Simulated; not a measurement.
PdRh:

```
CELL_PARAMETERS angstrom
1.37921 0.79629 4.49525
-1.37921 0.79629 4.49525
0.00000 -1.59258 4.49525
ATOMIC_POSITIONS crystal
Pd 0.00000 0.00000 0.00000
Rh 0.50000 0.50000 0.50000
```

The cell comes from a database or a generator and needn't be the stable form of this composition.

Base run:

```yaml
Program: an electronic-structure code
Functional: r2SCAN
Potentials_or_basis: all-electron LAPW, scalar-relativistic
Cutoff: 265 eV
Density_cutoff: 1061 eV
Basis_error_allowed: 0.001 eV/atom
k_mesh: 11 × 11 × 11
Occupations: fermi-dirac, width 0.05 eV
Spin: no spin polarisation
```

Its results: pressure -7.3 GPa.

**Question.** The run is repeated on the same cell with these changes: functional from r2SCAN to LDA. What comes out?

**Answer.** Pressure -17.3 GPa.

Not every run made on this cell is shown here.

Wall-clock times with 2 atoms in the input: LDA band structure, 70 s; r2SCAN band structure, 88 s. They ran on one thread of Arm Neoverse V1. This isn't a like-for-like benchmark. The hosts were shared, so the times are rough. The program was a development build.
